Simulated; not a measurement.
## Random displacements in CdTe

Level of theory: DFT r2SCAN, scalar-relativistic, plane waves, PAW. Settings: plane waves to 520 eV, k-mesh 6×6×4 (Γ-centred), Gaussian smearing 0.05 eV. Spin–orbit coupling is left out, which matters for the heavy elements here. No spin polarisation. Energies are free energies at this smearing, counted from the undisturbed cell; pressure is positive in compression.

The starting cell (as given, not relaxed at this level; this wurtzite form isn't the usual structure):

```
Cd Te
1.0
     4.63327    0.00000    0.00000
    -2.31663    4.01253    0.00000
     0.00000    0.00000    7.60243
Cd Te
2 2
Direct
  0.33333 0.66667 0.00036
  0.66667 0.33333 0.50036
  0.33333 0.66667 0.37464
  0.66667 0.33333 0.87464
```

The atoms are displaced (Å, in the unstrained cell):

| atom | ux | uy | uz |
| --- | --- | --- | --- |
| Cd1 | 0.035 | 0.026 | -0.453 |
| Cd2 | 0.009 | 0.095 | 0.180 |
| Te3 | -0.099 | -0.086 | -0.183 |
| Te4 | 0.055 | -0.034 | 0.455 |

Strain (Voigt, engineering shear): (-0.0232, 0.0193, 0.0087, 0.0101, 0.0158, 0.0017).

Question: What are the energy change, the stress and the forces?

Answer: ΔE = 237.2 meV/atom; stress (xx, yy, zz, yz, xz, xy; compression positive) (3.44, 1.69, -3.44, -0.24, -0.67, 0.74) GPa; gap on the mesh 0.44 eV.
| atom | Fx (eV/Å) | Fy | Fz |
| --- | --- | --- | --- |
| Cd1 | 0.12 | -0.07 | 0.51 |
| Cd2 | -0.41 | -0.35 | -0.44 |
| Te3 | 0.47 | 0.40 | 1.08 |
| Te4 | -0.19 | 0.03 | -1.16 |

Cost: 1 run of about 2.7 core-minutes, on AMD EPYC (Zen 3) (shared hosts).